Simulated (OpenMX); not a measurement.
## TiPd in OpenMX: convergence with criterion

Input of the first run (criterion 1.0e-3); the others differ in this setting and in those tied to it:

TiPd.dat

```
System.CurrrentDirectory             ./
System.Name                          TiPd
DATA.PATH                            ./DFT_DATA13
level.of.stdout                      1
level.of.fileout                     1
Species.Number                       2
<Definition.of.Atomic.Species
  Pd  Pd7.0-s3p2d1           Pd_CA13
  Ti  Ti7.0-s2p2d1           Ti_CA13
Definition.of.Atomic.Species>

Atoms.Number                         2
Atoms.SpeciesAndCoordinates.Unit     FRAC
<Atoms.SpeciesAndCoordinates
    1  Pd   -0.0070110000   -0.0010340000    0.0070500000   8.000  8.000
    2  Ti    0.5070540000    0.4970120000    0.5010160000   6.000  6.000
Atoms.SpeciesAndCoordinates>

Atoms.UnitVectors.Unit               Ang
<Atoms.UnitVectors
     3.1800000000    0.0000000000    0.0000000000
     0.0000000000    3.1800000000    0.0000000000
     0.0000000000    0.0000000000    3.1800000000
Atoms.UnitVectors>

scf.XcType                           LDA
scf.SpinPolarization                 off
scf.ElectronicTemperature            580.226
scf.energycutoff                     400.0
scf.maxIter                          100
scf.EigenvalueSolver                 band
scf.Kgrid                            7 7 7
scf.Mixing.Type                      rmm-diisk
scf.Init.Mixing.Weight               0.05
scf.Min.Mixing.Weight                0.001
scf.Max.Mixing.Weight                0.3
scf.Mixing.History                   25
scf.Mixing.StartPulay                8
scf.criterion                        1.0e-3
scf.stress.tensor                    on
MD.Type                              nomd
```

Potentials or basis: OpenMX 2013 LDA set, Pd7.0-s3p2d1, Ti7.0-s2p2d1, grid cutoff 400 Ry.

Run with:

```sh
$ openmx TiPd.dat -nt 1 > TiPd.std
```

The cell isn't the ideal one: atoms moved at random, drawn with an rms of 0.05 Å.

Hardware: 1 thread of Intel(R) Xeon(R) Platinum 8488C (Sapphire Rapids) (shared host).

```tsv
criterion	energy less the tightest run, at zero smearing (meV/atom)	SCF cycles	CPU time (s)	peak memory (GiB)
1.0e-3	0.34	11	99	0.66
1.0e-4	0.26	12	100	0.66
1.0e-5	0.26	12	110	0.66
1.0e-6	0.00	15	120	0.66
1.0e-7	0.00	16	110	0.66
1.0e-8	0.00	19	120	0.66
1.0e-9	0.00	20	120	0.66
1.0e-10	0.00	21	120	0.66
```

Against the tightest run, the energy stays within 1 meV/atom from 1.0e-3 on. The tightest run that finished is the yardstick and may itself not be fully converged.

Caveat, for the tightest run too: the basis of atomic orbitals isn't converged, which shifts pressures, moduli and gaps.
